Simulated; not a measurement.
Relaxing an invented Mo2SeS3 structure

Level of theory: DFT PBE, scalar-relativistic, plane waves, PAW. Cutoff 420 eV, Gaussian smearing, Γ-centred meshes. Cell and atoms relax first on a coarse mesh and then on a finer one. In between, the cell is made exact in the group found at 0.06 Å. In metals the finer mesh still leaves noise of several meV/atom or more. The steps can't lower the symmetry of their start. Collinear spin, starting moments Mo 1.0 (×2) μB; they died out on the coarse mesh, so the last step has no spin.

The cell of Mo2SeS3 is invented: random cell by space group and Wyckoff sites (P-6m2, No. 187). Lengths were set from tabulated atomic sizes, so they are only a guess.

```cif
data_structure
_symmetry_space_group_name_H-M 'P-6m2'
_symmetry_Int_Tables_number 187
_cell_length_a 4.4231
_cell_length_b 4.4231
_cell_length_c 7.7320
_cell_angle_alpha 90.000
_cell_angle_beta 90.000
_cell_angle_gamma 120.000
_cell_volume 131.00
loop_
_atom_site_label
_atom_site_type_symbol
_atom_site_symmetry_multiplicity
_atom_site_Wyckoff_symbol
_atom_site_fract_x
_atom_site_fract_y
_atom_site_fract_z
_atom_site_occupancy
Mo1 Mo 2 h 0.33333 0.66667 0.20962 1
Se1 Se 1 a 0.00000 0.00000 0.00000 1
S1 S 1 b 0.00000 0.00000 0.50000 1
S2 S 2 g 0.00000 0.00000 0.25149 1
```

Energies over the elements count from the elements' standard structures at the same level, with no fitted energy shifts.

Problem. Which structure results?

Solution. The symmetry stays P-6m2 (No. 187). The volume per atom shrinks by 19.9 %, from 21.8 to 17.5 Å³. The shortest distance goes from 1.92 Å (S–S) to 2.34 Å (S–S). The ratio c/a of the conventional cell changes by a factor of 2.02. The energy falls by about 2.1 eV/atom (the start's value is from the coarse mesh). Conventional cell: a = 3.250 Å, c = 11.476 Å. Around Mo lie 3 S at 2.38 Å and 3 Se at 2.69 Å; Se has 6 Mo at 2.69 Å, 6 Se at 3.25 Å and 2 S at 3.39 Å; around S on a site of symmetry -6m2 lie 2 S at 2.34 Å; around S on a site of symmetry 3m lie 1 S at 2.34 Å, 3 Mo at 2.38 Å, 6 S at 3.25 Å and 1 Se at 3.39 Å.

```
Mo Se S
1.0
     3.25013    0.00000    0.00000
    -1.62507    2.81470    0.00000
     0.00000    0.00000   11.47597
Mo Se S
2 1 3
Direct
  0.33333 0.66667 0.16824
  0.33333 0.66667 0.83176
  0.00000 0.00000 0.00000
  0.00000 0.00000 0.50000
  0.00000 0.00000 0.29576
  0.00000 0.00000 0.70424
```

Problem. How does it come out in energy, and is it a metal?

Solution. The formation energy is −0.08 eV/atom and the gap on the 12×12×4 mesh of the 6-atom cell is 0 eV (a metal).

The last run used Gaussian smearing of 0.10 eV. The reference forms of S and Se are held partly by dispersion forces, which this level lacks. Symmetry constrained the relaxation, so the result can be a saddle point. Another cell of Mo2SeS3 relaxed alike, in P3m1 (a Materials Project cell), lies 0.75 eV/atom lower, so this cell isn't the stable form at this level.

Wall-clock times with 6 atoms in the input, where recorded: PBE single point, 50 s; PBE cell relaxation (3 runs), 86 s to 12 min each. They ran on one thread of Arm Neoverse N1. Launch command: `dft run input.yaml --threads 1 --pin off --max-ram 2560MiB --backend cpu --events-out ev --progress --plain --runs-dir out`. The times give a sense of scale, and aren't a controlled comparison. The hosts were shared with other jobs. The program was a development build.
